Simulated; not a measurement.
The system is YbMn2Sb2.

```
Yb Sb Mn
1.0
     4.52200    0.00000    0.00000
    -2.26100    3.91617    0.00000
     0.00000    0.00000    7.43900
Yb Sb Mn
1 2 2
Direct
  0.00000 0.00000 0.00000
  0.66667 0.33333 0.74000
  0.33333 0.66667 0.26000
  0.66667 0.33333 0.38000
  0.33333 0.66667 0.62000
```

Alike in all runs: program unnamed; functional PBEsol; potentials or basis built-in PAW; cutoff 420 eV (not typed: the program's choice for these potentials); k mesh 7 × 7 × 4; occupations fermi-dirac, width 0.05 eV.

Starts and where they ended:

```csv
start,free energy over the lowest (meV/atom),net moment (μB),site or absolute moments (μB),gap
"collinear spin, antiferromagnetic start of up to 4 μB",0.0,0.00,"Yb -0.00; Sb -0.00, +0.00; Mn -3.83, +3.83",none (metal or under the smearing width)
"collinear spin, ferrimagnetic start of up to 4 μB",0.0,0.00,"Yb +0.00; Sb -0.00, +0.00; Mn -3.83, +3.83",none (metal or under the smearing width)
"collinear spin, random start of up to 1.49 μB",113.6,-8.51,Yb -0.03; Sb +0.02; Mn -3.87,none (metal or under the smearing width)
"collinear spin, ferromagnetic start of up to 5.5 μB",113.6,8.51,Yb +0.03; Sb -0.02; Mn +3.87,none (metal or under the smearing width)
"collinear spin, ferromagnetic start of up to 4 μB",113.6,8.51,Yb +0.03; Sb -0.02; Mn +3.87,none (metal or under the smearing width)
no spin polarisation,578.2,-,-,none (metal or under the smearing width)
```

The spin-polarised runs without a constraint all converged, yet they end up to 114 meV/atom apart: a converged run can sit in a state that isn't the lowest. Allowing spin polarisation gains 578 meV/atom. A still lower state may exist.

Caveats: without U or exact exchange the f levels are misplaced, which can close gaps and shift moments and volumes; spin-orbit coupling is left out, which moves the levels of the heavy elements (some runs); the magnetic or orbital state may not be the lowest (some runs); forces of over 1 eV/Å show positions far from the minimum, so gaps and moduli don't describe the material at rest (some runs).

Time and hardware: 6 timed runs behind this (PBEsol single point; inputs of 5 atoms) took 21 to 81 s of wall time each (median 65 s), on one thread of Intel Xeon at 2.3 GHz. Launch command: `dft run input.yaml --threads 1 --pin off --max-ram 3584MiB --backend cpu --events-out ev --progress --plain --runs-dir out`. The hosts were shared, and the program was a development build.
